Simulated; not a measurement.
# Ge: what the functional changes

Aim: hold the geometry of Ge and change the functional (LDA, PBEsol, r²SCAN), with LAPW and PAW, to see how pressure and electronic structure move.

Method: DFT, scalar-relativistic, functionals as named in each step.

**What is known from experiment.**

The values are for bulk germanium in the cubic diamond structure (Fd-3m); all but the Raman line are taken from reference works and serve as general guides rather than fine tests. The room-temperature lattice constant is 0.5658 nm [5] and the density at 298 K is 5.3234 g/cm³ [6]; the two agree to within 0.1%. At room temperature the linear thermal expansion coefficient is 5.8 × 10⁻⁶ /K and the specific heat is 0.31 J/(g K) [7]. The room-temperature elastic constants are C11 = 1.289, C12 = 0.483 and C44 = 0.671, in units of 10¹² dyn/cm² [3]. Coherent inelastic neutron scattering at room temperature puts the zone-centre optical phonon at 9.02 ± 0.02 THz [1]. Micro-Raman scattering with 488 nm excitation gives 301 cm⁻¹ for the same mode in a bulk reference sample [8], which agrees within the neutron uncertainty. At X the neutron frequencies are 2.38 ± 0.02 THz (TA), 7.14 ± 0.02 THz (the degenerate LA/LO mode) and 8.17 ± 0.03 THz (TO) [1]. At L they are 1.87 ± 0.02 THz (TA), 6.63 ± 0.04 THz (LA), 7.27 ± 0.02 THz (the optical mode of L1 symmetry) and 8.55 ± 0.03 THz (TO) [1].

The fundamental gap is indirect, from Γ8 to L6, and magnetotransmission at 1.5 K gives 0.744 ± 0.001 eV [4]. The 1S indirect exciton, measured at 2.1 and 5.1 K, lies at 0.74046 ± 0.00003 eV [4], lower by the exciton binding energy of roughly 4 meV, so it is not itself the band gap. The direct gap at Γ, from magnetoabsorption, is 0.898 ± 0.001 eV at 1.5 K and 0.805 ± 0.001 eV at 293 K [4], a fall of 0.093 eV on warming. Electroreflectance at 10 K gives a valence-band spin-orbit splitting of 0.297 eV [4]. A static calculation without spin-orbit coupling misses the rise of the valence-band top by a third of this splitting, about 0.1 eV, as well as the zero-point lowering of the gaps, and both omissions make its gaps larger. The pressure coefficients are 5 × 10⁻⁶ eV cm²/kgf for the indirect gap and 12 × 10⁻⁶ eV cm²/kgf for the direct gap [9], or about 0.05 and 0.12 eV/GPa. The static dielectric constant at room temperature is 16.0 [7].

Cyclotron and magnetophonon resonance over 30–100 K give electron masses at the L minimum of 0.0807 ± 0.0008 m0 (transverse) and 1.57 ± 0.03 m0 (longitudinal) [2]. At 30 K the electron mass at Γ is 0.0380 ± 0.0005 m0 from piezomagnetoreflectance, and the split-off hole mass is 0.095 ± 0.007 m0 from piezomagnetoabsorption [2]. Cyclotron resonance at 4 K, with the field along [100], [110] and [111] in turn, gives heavy-hole masses of 0.284 ± 0.001, 0.352 ± 0.004 and 0.376 ± 0.001 m0, and light-hole masses of 0.0438 ± 0.0003, 0.0430 ± 0.0003 and 0.0426 ± 0.0002 m0 [2]. These hole masses describe orbits around the field direction, not the band curvature along it.

Sources

[1] a printed reference work, on heat capacities and phonon frequencies of group IV semiconductors
[2] a printed reference work, on effective masses and transport in group IV semiconductors
[3] a printed reference work, on silicon and semiconductor properties for mechanical sensors
[4] a printed reference work, on band gaps and excitons of Group IV semiconductors
[5] a printed reference work, on introduction to compound semiconductors and their properties
[6] a printed reference work, on unit conversions and silicon and germanium properties
[7] a printed reference work, on semiconductor property tables for germanium, silicon, gallium arsenide
[8] "Defect-free high Sn-content GeSn on insulator grown by rapid melting growth" (2016, doi:10.1038/srep38386)
[9] a printed reference work, on pressure dependence of semiconductor energy gaps

This is context; the session makes no direct comparison.

## (1) Starting point

It takes space group Fd-3m (No. 227, cubic). The conventional cell has a = 5.658 Å, b = 5.658 Å, c = 5.658 Å, α = 90.00°, β = 90.00°, γ = 90.00°. Around Ge (site symmetry -43m) lie 4 Ge at 2.45 Å.

As a file:

```
CELL_PARAMETERS angstrom
0.00000 2.82877 2.82877
2.82877 0.00000 2.82877
2.82877 2.82877 0.00000
ATOMIC_POSITIONS crystal
Ge 0.50000 0.50000 0.50000
Ge 0.75000 0.75000 0.75000
```

Atoms are numbered in the order of the input: Ge1, Ge2.

## (2) LDA, LAPW

input.yaml

```yaml
crystal:
  lattice:
    - [0.0, 2.82877, 2.82877]
    - [2.82877, 0.0, 2.82877]
    - [2.82877, 2.82877, 0.0]
  atoms:
    - { symbol: Ge, position: [0.5, 0.5, 0.5] }
    - { symbol: Ge, position: [0.75, 0.75, 0.75] }
kpoints:
  mp_grid: { grid: [11, 11, 11] }
  band_path:
    path:
      - [0.0, 0.0, 0.0]
      - [0.5, 0.0, 0.5]
      - [0.625, 0.25, 0.625]
      - [0.375, 0.375, 0.75]
      - [0.0, 0.0, 0.0]
      - [0.5, 0.5, 0.5]
      - [0.5, 0.25, 0.75]
      - [0.5, 0.0, 0.5]
    npoints: 5
scf:
  occupations: { method: fermi_dirac, width: 0.05 }
hamiltonian:
  xc: lda
  pseudopotentials: { kind: all_electron, lapw: { basis_error: 0.0005 } }
output:
  forces: true
  stress: true
  eigenvalues: true
```

The log of the run (excerpt; [...] marks lines left out):

```text
LAPW: plane waves up to 9.482 Å⁻¹, error target 5.0e-4 eV per atom; small_component_spin mean_spin; Ge in spheres of 1.225 Å, 22 of its electrons in bands, Dirac shells []
[...]
Pseudopotentials: kind: all_electron
Pseudopotential: Ge, LAPW, valence charge 22, Koelling and Harmon's equation, gaussian nucleus
Functional definition: SPW92
[...]
Crystal: 2 atoms, lattice volume = 45.271 Å³
Basis set: ecut = 342.51933813529064 eV, 645 PW (Γ), exchange–correlation at level 2
Bands: 27, of which v1, the nominal top of the filled ones, is band 22 counted from 1 (21 counted from 0)
Symmetry: 48 space group operations
Space group: Fd-3m (ITA 227), of the structure as read, at distance tolerance 3.6e-5 Å
k-points: 56 of 1331
[...]
SCF iter   1: F=—  HF=-114074.469985 eV  |F-HF|=—  |Δ(HF+E_count)|=         —  Δρ=2.91e-2  dr2=4.36e-1  ethr=9.87e-4  ⟨swp⟩=2.1  Hψ=9324  notcnv=0
[...]
the basis was enlarged: its passes take 140.3 KiB over the memory plan, 1 of 1 planned eigensolver slots
[...]
SCF iter   6: F=-114074.317428 eV  HF=-114074.317428 eV  |F-HF|=2.33e-10  |Δ(HF+E_count)|=   2.77e-7  Δρ=4.89e-6  dr2=6.95e-9  ethr=1.80e-9  ⟨swp⟩=2.3  Hψ=4222  notcnv=0
[...]
NSCF: frozen V_eff on 36 k-points
SCF converged after 6 iterations
Free energy (F): -114074.317428 eV
[...]
E sigma→0 (E₀):  -114074.317056 eV
Entropy (-TS):   -0.000743 eV (-0.371 meV/atom)
Fermi energy:    9.663596 eV
[...]
--- Forces (eV/Å), atoms counted from 1 ---
  atom   1  Ge    -0.00000000     0.00000000    -0.00000000
  atom   2  Ge    -0.00000000    -0.00000000    -0.00000000
[...]
--- Stress (GPa, compression-positive) ---
       -1.260427      -0.000000      -0.000000
       -0.000000      -1.260427       0.000000
       -0.000000       0.000000      -1.260427
  P = ⅓ Tr σ = -1.2604 GPa (-12.604 kbar)
--- Band table (eV; the first three rows and the last of 56) ---
[...]
```

Wall time 21 s (1 thread, shared host).

Read from it: pressure -1.26 GPa; no gap.

## (3) LDA, PAW

Changes to input.yaml since step 2:

```diff
@@ -25,3 +25,3 @@
   xc: lda
-  pseudopotentials: { kind: all_electron, lapw: { basis_error: 0.0005 } }
+  pseudopotentials: { kind: paw }
 output:
@@ -30 +30,2 @@
   eigenvalues: true
+  efg: { contact_densities: true }
```

The log of the run (excerpt; [...] marks lines left out):

```text
[...]
Pseudopotentials: kind: paw
Pseudopotential: Ge, paw, valence charge 14, recommended cutoff 420 eV (normal)
[... 1 set-up line as earlier in the session ...]
[...]
Crystal: 2 atoms, lattice volume = 45.271 Å³
Basis set: ecut = 420 eV, 893 PW (Γ)
Bands: 18, of which v1, the nominal top of the filled ones, is band 14 counted from 1 (13 counted from 0)
[... 2 set-up lines as earlier in the session ...]
k-points: 56 of 1331
[...]
SCF iter   1: F=—  HF=-8431.437150 eV  |F-HF|=—  |Δ(HF+E_count)|=         —  Δρ=4.98e-3  dr2=4.53e-3  ethr=1.77e-3  ⟨swp⟩=6.0  Hψ=4813  notcnv=0
[...]
SCF iter   6: F=-8431.435102 eV  HF=-8431.435102 eV  |F-HF|=7.85e-9  |Δ(HF+E_count)|=   5.46e-8  Δρ=4.13e-6  dr2=3.33e-9  ethr=2.33e-10  ⟨swp⟩=3.9  Hψ=3036  notcnv=0
[...]
NSCF: frozen V_eff on 36 k-points
SCF converged after 6 iterations
[...]
  atom   1  Ge     0.00000000    -0.00000000    -0.00000000
  atom   2  Ge     0.00000000    -0.00000000    -0.00000000
[...]
--- Stress (GPa, compression-positive) ---
       -1.283701      -0.000000       0.000000
       -0.000000      -1.283701       0.000000
        0.000000      -0.000000      -1.283701
  P = ⅓ Tr σ = -1.2837 GPa (-12.837 kbar)
--- PAW observables at the nuclei: V_zz in 10²¹ V/m², potentials from the cell's mean, atoms counted from 1 ---
  atom   1  Ge V_zz =    -0.000000   η = 0.0000   by run symmetry: forbidden
            electrostatic potential = -4321.420664 V   contact ρ = 209212.382935 e/Å³
  atom   2  Ge V_zz =    -0.000000   η = 0.0000   by run symmetry: forbidden
            electrostatic potential = -4321.420664 V   contact ρ = 209212.382935 e/Å³
--- Band table (eV; the first three rows and the last of 56) ---
  k-point 0: bands = ["-16.6610", "-16.6610", "-16.6610", "-16.6246", "-16.6246", "-16.4133", "-16.4133", "-16.4133", "-16.4007", "-16.4007", "-4.5569", "8.0731", "8.2618", "8.2618", "8.2618", "10.7894", "10.7894", "10.7894"]
[...]
```

It took 3.9 s on 1 thread, shared host.

In short: pressure -1.28 GPa; no gap.

## (4) PBEsol, LAPW

Changes to input.yaml since step 3:

```diff
@@ -24,4 +24,4 @@
 hamiltonian:
-  xc: lda
-  pseudopotentials: { kind: paw }
+  xc: pbesol
+  pseudopotentials: { kind: all_electron, lapw: { basis_error: 0.0005 } }
 output:
@@ -30,2 +30 @@
   eigenvalues: true
-  efg: { contact_densities: true }
```

The log of the run (excerpt; [...] marks lines left out):

```text
LAPW: plane waves up to 9.474 Å⁻¹, error target 5.0e-4 eV per atom; small_component_spin mean_spin; Ge in spheres of 1.225 Å, 22 of its electrons in bands, Dirac shells []
[...]
[... 2 set-up lines as earlier in the session ...]
Functional definition: PBEsol
[...]
Crystal: 2 atoms, lattice volume = 45.271 Å³
Basis set: ecut = 341.99103123117953 eV, 645 PW (Γ), exchange–correlation at level 2
Bands: 27, of which v1, the nominal top of the filled ones, is band 22 counted from 1 (21 counted from 0)
[... 2 set-up lines as earlier in the session ...]
k-points: 56 of 1331
[...]
SCF iter   1: F=—  HF=-114149.792782 eV  |F-HF|=—  |Δ(HF+E_count)|=         —  Δρ=2.88e-2  dr2=4.10e-1  ethr=9.28e-4  ⟨swp⟩=2.1  Hψ=9322  notcnv=0
[...]
the basis was enlarged: its passes take 235.1 KiB over the memory plan, 1 of 1 planned eigensolver slots
[...]
SCF iter   6: F=-114149.676509 eV  HF=-114149.676509 eV  |F-HF|=1.92e-8  |Δ(HF+E_count)|=   1.66e-6  Δρ=6.43e-6  dr2=1.33e-8  ethr=2.24e-9  ⟨swp⟩=3.0  Hψ=4425  notcnv=0
[...]
NSCF: frozen V_eff on 36 k-points
SCF converged after 6 iterations
Free energy (F): -114149.676509 eV
[...]
E sigma→0 (E₀):  -114149.676236 eV
Entropy (-TS):   -0.000547 eV (-0.273 meV/atom)
Fermi energy:    9.880031 eV
[...]
--- Forces (eV/Å), atoms counted from 1 ---
  atom   1  Ge    -0.00000000     0.00000000     0.00000000
  atom   2  Ge     0.00000000     0.00000000     0.00000000
[...]
--- Stress (GPa, compression-positive) ---
        0.659860      -0.000000       0.000000
       -0.000000       0.659860       0.000000
        0.000000       0.000000       0.659860
  P = ⅓ Tr σ = 0.6599 GPa (6.599 kbar)
--- Band table (eV; the first three rows and the last of 56) ---
[...]
```

It took 21 s on 1 thread, shared host.

Result: pressure 0.66 GPa; no gap.

## (5) PBEsol, PAW

Changes to input.yaml since step 4:

```diff
@@ -25,3 +25,3 @@
   xc: pbesol
-  pseudopotentials: { kind: all_electron, lapw: { basis_error: 0.0005 } }
+  pseudopotentials: { kind: paw }
 output:
@@ -30 +30,2 @@
   eigenvalues: true
+  efg: { contact_densities: true }
```

The log of the run (excerpt; [...] marks lines left out):

```text
[...]
[... 3 set-up lines as earlier in the session ...]
[...]
Crystal: 2 atoms, lattice volume = 45.271 Å³
Basis set: ecut = 420 eV, 893 PW (Γ), exchange–correlation on 54×54×54 points (8 copies of the dense FFT grid, shifted against one another)
Bands: 18, of which v1, the nominal top of the filled ones, is band 14 counted from 1 (13 counted from 0)
[... 2 set-up lines as earlier in the session ...]
k-points: 56 of 1331
[...]
SCF iter   1: F=—  HF=-8506.992829 eV  |F-HF|=—  |Δ(HF+E_count)|=         —  Δρ=2.52e-3  dr2=3.42e-3  ethr=1.77e-3  ⟨swp⟩=6.0  Hψ=4822  notcnv=0
[...]
  atom   1  Ge    -0.00000000    -0.00000000    -0.00000000
  atom   2  Ge    -0.00000000     0.00000000    -0.00000000
[...]
--- Stress (GPa, compression-positive) ---
        0.663247      -0.000000       0.000000
       -0.000000       0.663247       0.000000
        0.000000      -0.000000       0.663247
  P = ⅓ Tr σ = 0.6632 GPa (6.632 kbar)
--- PAW observables at the nuclei: V_zz in 10²¹ V/m², potentials from the cell's mean, atoms counted from 1 ---
  atom   1  Ge V_zz =    -0.000000   η = 0.0000   by run symmetry: forbidden
            electrostatic potential = -4321.372766 V   contact ρ = 209849.194980 e/Å³
  atom   2  Ge V_zz =    -0.000000   η = 0.0000   by run symmetry: forbidden
            electrostatic potential = -4321.372766 V   contact ρ = 209849.194980 e/Å³
--- Band table (eV; the first three rows and the last of 56) ---
  k-point 0: bands = ["-16.3685", "-16.3685", "-16.3685", "-16.3322", "-16.3322", "-16.1205", "-16.1205", "-16.1205", "-16.1073", "-16.1073", "-4.3533", "8.4267", "8.4429", "8.4429", "8.4429", "10.9693", "10.9693", "10.9693"]
[...]
```

Run time: 4.1 s. Hardware: 1 thread, shared host.

This run gives: pressure 0.66 GPa; no gap.

## (6) r²SCAN, LAPW

Changes to input.yaml since step 5:

```diff
@@ -24,4 +24,4 @@
 hamiltonian:
-  xc: pbesol
-  pseudopotentials: { kind: paw }
+  xc: r2scan
+  pseudopotentials: { kind: all_electron, lapw: { basis_error: 0.0005 } }
 output:
@@ -30,2 +30 @@
   eigenvalues: true
-  efg: { contact_densities: true }
```

The log of the run (excerpt; [...] marks lines left out):

```text
LAPW: plane waves up to 9.471 Å⁻¹, error target 5.0e-4 eV per atom; small_component_spin mean_spin; Ge in spheres of 1.225 Å, 22 of its electrons in bands, Dirac shells []
[...]
[... 2 set-up lines as earlier in the session ...]
Functional definition: r2SCAN
[...]
Crystal: 2 atoms, lattice volume = 45.271 Å³
Basis set: ecut = 341.76876769723077 eV, 645 PW (Γ), exchange–correlation at level 3
Bands: 27, of which v1, the nominal top of the filled ones, is band 22 counted from 1 (21 counted from 0)
[... 2 set-up lines as earlier in the session ...]
k-points: 56 of 1331
[...]
SCF iter   1: F=—  HF=-114252.349052 eV  |F-HF|=—  |Δ(HF+E_count)|=         —  Δρ=2.93e-2  dr2=4.47e-1  dr2_τ=1.74e-2  ethr=1.01e-3  ⟨swp⟩=2.2  Hψ=9297  notcnv=0
[...]
the basis was enlarged: its passes take 999.8 KiB over the memory plan, 1 of 1 planned eigensolver slots
[...]
SCF iter   7: F=-114252.390858 eV  HF=-114252.390858 eV  |F-HF|=1.30e-9  |Δ(HF+E_count)|=   1.89e-7  Δρ=1.11e-6  dr2=3.19e-10  dr2_τ=7.01e-9  ethr=3.29e-11  ⟨swp⟩=3.0  Hψ=4430  notcnv=0
[...]
NSCF: frozen V_eff on 36 k-points
SCF converged after 7 iterations
Free energy (F): -114252.390858 eV
[...]
E sigma→0 (E₀):  -114252.390836 eV
Entropy (-TS):   -0.000044 eV (-0.022 meV/atom)
Fermi energy:    9.999998 eV
[...]
--- Forces (eV/Å), atoms counted from 1 ---
  atom   1  Ge     0.00000000     0.00000000     0.00000000
  atom   2  Ge     0.00000000    -0.00000000     0.00000000
[...]
--- Stress (GPa, compression-positive) ---
        0.730385      -0.000000      -0.000000
       -0.000000       0.730385      -0.000000
       -0.000000      -0.000000       0.730385
  P = ⅓ Tr σ = 0.7304 GPa (7.304 kbar)
--- Band table (eV; the first three rows and the last of 56) ---
[...]
```

Run time: 27 s. Hardware: 1 thread, shared host.

In short: pressure 0.73 GPa; gap 0.45 eV, direct at Γ.

## (7) r²SCAN, PAW

Changes to input.yaml since step 6:

```diff
@@ -25,3 +25,3 @@
   xc: r2scan
-  pseudopotentials: { kind: all_electron, lapw: { basis_error: 0.0005 } }
+  pseudopotentials: { kind: paw }
 output:
@@ -30 +30,2 @@
   eigenvalues: true
+  efg: { contact_densities: true }
```

The log of the run (excerpt; [...] marks lines left out):

```text
[...]
[... 1 set-up line as earlier in the session ...]
Pseudopotential: Ge, paw, valence charge 14, recommended cutoff 500 eV (meta_gga)
[... 1 set-up line as earlier in the session ...]
[...]
Crystal: 2 atoms, lattice volume = 45.271 Å³
Basis set: ecut = 500 eV, 1139 PW (Γ), exchange–correlation on 120×120×120 points (64 copies of the dense FFT grid, shifted against one another)
Bands: 18, of which v1, the nominal top of the filled ones, is band 14 counted from 1 (13 counted from 0)
[... 2 set-up lines as earlier in the session ...]
k-points: 56 of 1331
[...]
SCF iter   1: F=—  HF=-8605.802471 eV  |F-HF|=—  |Δ(HF+E_count)|=         —  Δρ=6.40e-3  dr2=5.86e-3  dr2_τ=4.55e-3  ethr=1.77e-3  ⟨swp⟩=6.0  Hψ=4806  notcnv=0
[...]
  atom   1  Ge    -0.00000000     0.00000000     0.00000000
  atom   2  Ge    -0.00000000     0.00000000     0.00000000
[...]
--- Stress (GPa, compression-positive) ---
        0.669587       0.000000       0.000000
       -0.000000       0.669587       0.000000
        0.000000       0.000000       0.669587
  P = ⅓ Tr σ = 0.6696 GPa (6.696 kbar)
--- PAW observables at the nuclei: V_zz in 10²¹ V/m², potentials from the cell's mean, atoms counted from 1 ---
  atom   1  Ge V_zz =    -0.000000   η = 0.0000   by run symmetry: forbidden
            electrostatic potential = -4322.051901 V   contact ρ = 210065.959172 e/Å³
  atom   2  Ge V_zz =    -0.000000   η = 0.0000   by run symmetry: forbidden
            electrostatic potential = -4322.051901 V   contact ρ = 210065.959172 e/Å³
--- Band table (eV; the first three rows and the last of 56) ---
  k-point 0: bands = ["-17.0365", "-17.0365", "-17.0365", "-16.9969", "-16.9969", "-16.7766", "-16.7766", "-16.7766", "-16.7576", "-16.7576", "-4.9206", "8.3801", "8.3801", "8.3801", "8.8249", "11.1064", "11.1064", "11.1064"]
[...]
```

Run time: 7.8 s. Hardware: 1 thread, shared host.

This run gives: pressure 0.67 GPa; gap 0.44 eV, direct at Γ.

## (8) Comparison

| run | pressure (GPa) | gap (eV) | SCF cycles, all passes | time |
| --- | --- | --- | --- | --- |
| LDA, LAPW | -1.26 | none | 6 | 21 s |
| LDA, PAW | -1.28 | none | 6 | 3.9 s |
| PBEsol, LAPW | 0.66 | none | 6 | 21 s |
| PBEsol, PAW | 0.66 | none | 6 | 4.1 s |
| r²SCAN, LAPW | 0.73 | 0.45 | 7 | 27 s |
| r²SCAN, PAW | 0.67 | 0.44 | 6 | 7.8 s |

## (9) Summary of results

| quantity | value |
| --- | --- |
| pressure, LDA (LAPW) | -1.26 GPa |
| pressure, PBEsol (LAPW) | 0.66 GPa |
| pressure, r²SCAN (LAPW) | 0.73 GPa |
| gap, LDA | none |
| gap, PBEsol | none |
| gap, r²SCAN | 0.45 eV |

LAPW pressures run LDA (-1.3 GPa) < PBEsol (0.7 GPa) < r²SCAN (0.7 GPa); a lower pressure means a smaller equilibrium volume. Over the pairs set side by side here (LDA, PBEsol, r²SCAN), PAW stays within 0.06 GPa of LAPW.
